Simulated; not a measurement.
Here is a calculation.

File input.yaml:

```yaml
crystal:
  lattice:
    - [0.0, 2.4734634191, 2.4734634191]
    - [2.4734634191, 0.0, 2.4734634191]
    - [2.4734634191, 2.4734634191, 0.0]
  atoms:
    - { symbol: Mn, position: [0.0, 0.0, 0.0], spin: 8.0 }
    - { symbol: S, position: [0.75, 0.75, 0.75] }
hamiltonian:
  xc: pbesol
  pseudopotentials: { kind: paw }
magnetization:
  spin_polarized: true
  initial_magnetization: 8.0
  spin_locking: { lock_magnetization: hard }
kpoints:
  mp_grid: { grid: [8, 8, 8] }
scf:
  occupations: { method: fermi_dirac, width: 0.05 }
  lower_state_search: "off"
output:
  forces: true
  stress: true
  eigenvalues: true
```

Potentials or basis: built-in PAW.

Command:

```console
$ dft run input.yaml --threads 2 --pin off --max-ram 5632MiB --backend cpu --events-out ev --progress --plain --runs-dir out
```

Estimate the pressure.

101.4 GPa.

Caveat: the pressure on the cell as given is tens of GPa; the total moment is fixed, so each spin has its own Fermi level; a cell with one magnetic atom can't hold antiferromagnetic order, which such compounds often take; the PAW data sets come from PBE, with cores solved anew for the run's functional, which leaves a small shift of forces and pressure; the thresholds are loose for stress.

The PBEsol single point behind this (2 atoms in its input) took 2.2 s (wall time) on 2 threads of Arm Neoverse V1, with a peak memory of 0.29 GiB. The host was shared, and the program was a development build.
